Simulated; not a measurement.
Crystal: LiSi.

```
CELL_PARAMETERS angstrom
0.00000 3.11061 3.11061
3.11061 0.00000 3.11061
3.11061 3.11061 0.00000
ATOMIC_POSITIONS crystal
Si 0.50000 0.50000 0.50000
Si 0.75000 0.75000 0.75000
Li 0.25000 0.25000 0.25000
Li 0.00000 0.00000 0.00000
```

The cell comes from a database or a generator and needn't be the stable form of this composition.

| Property | Result |
| --- | --- |
| Program | unnamed code |
| Task | relaxation of cell and atoms |
| Functional | LDA |
| Potentials or basis | built-in PAW |
| Cutoff | 420 eV (not typed: the program's choice for these potentials) |
| k mesh | 7 × 7 × 7 |
| Occupations | fermi-dirac, width 0.05 eV |
| Spin | no spin polarisation |

At the start: volume 15.05 Å³/atom.

Problem. How do energy, volume and symmetry change on relaxing?

Solution. It ends after 4 steps and the volume is 14.04 Å³/atom (-6.7 %); space group Fd-3m (No. 227, to 0.05 Å).

The path:
| step | energy change (eV) | largest force (eV/Å) | volume (Å³) |
| --- | --- | --- | --- |
| 1 | 0.0000 | 0.0000 | 60.20 |
| 2 | -0.0340 | 0.0000 | 57.05 |
| 3 | -0.0359 | 0.0000 | 56.15 |
| 4 | -0.0354 | 0.0000 | 56.15 |

Final structure:
```xyz
4
Lattice="0.0000 3.0393 3.0393 3.0393 0.0000 3.0393 3.0393 3.0393 0.0000" Properties=species:S:1:pos:R:3 pbc="T T T"
Si    3.0393    3.0393    3.0393
Si    4.5590    4.5590    4.5590
Li    1.5197    1.5197    1.5197
Li    0.0000    0.0000    0.0000
```

Caveat: the plane-wave basis is chosen anew once the cell has moved, so the energies of steps on either side of that aren't comparable; the PAW data sets come from PBE, with cores solved anew for the run's functional, which leaves a small shift of forces and pressure.

Timing: the LDA cell relaxation behind this (4 atoms in its input) took 2.3 s on 2 threads of Arm Neoverse V2, with a peak memory of 0.3 GiB. Command: `dft run input.yaml --threads 2 --pin off --max-ram 5632MiB --backend cpu --events-out ev --progress --plain --runs-dir out`. The host was shared with other jobs. The program was a development build.
